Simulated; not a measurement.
**LDA, PBE, PBEsol and r²SCAN on ZrOs**

```xyz
2
Lattice="3.2765 0.0000 0.0000 0.0000 3.2765 0.0000 0.0000 0.0000 3.2765" Properties=species:S:1:pos:R:3 pbc="T T T"
Zr    1.6382    1.6382    1.6382
Os    0.0000    0.0000    0.0000
```

Atoms are numbered in the order listed.

Structure from Materials Project entry mp-11541 (possibly hypothetical), not relaxed further.

No spin–orbit coupling, which matters for the heavy atoms here.

One fixed cell is solved with several functionals by PAW (frozen-core files), scalar-relativistically. A positive pressure means that the functional wants a larger cell.

The PAW files were made with PBE; their cores are remade for each functional.

Settings: a Γ-centred 11×11×11 k mesh, Fermi–Dirac smearing of 0.05 eV, cutoff 420 eV, no spin polarisation.

Cutoffs: PBE 420 eV, LDA 420 eV, PBEsol 420 eV, r²SCAN 500 eV.

(1) One of the runs gave P (GPa) = -5.73, lowest level at Γ above −25 eV, from the valence-band top or, without a gap, the Fermi level (eV) = -7.86. Which setting was it?
A. PBE
B. PBEsol
C. LDA
D. r²SCAN

## Answers

(1) B. The full set:
```
setting  P (GPa)  lowest level at Γ above −25 eV, from the valence-band top or, without a gap, the Fermi level (eV)
    PBE     1.14                                                                                              -7.84
    LDA    -9.91                                                                                              -7.83
 PBEsol    -5.73                                                                                              -7.86
 r²SCAN    -0.69                                                                                              -8.32
```

Run times: 4 timed runs behind this (inputs of 2 atoms) needed 4.1 to 12 s of wall time each, on one thread (processor not recorded). The program was a development build.
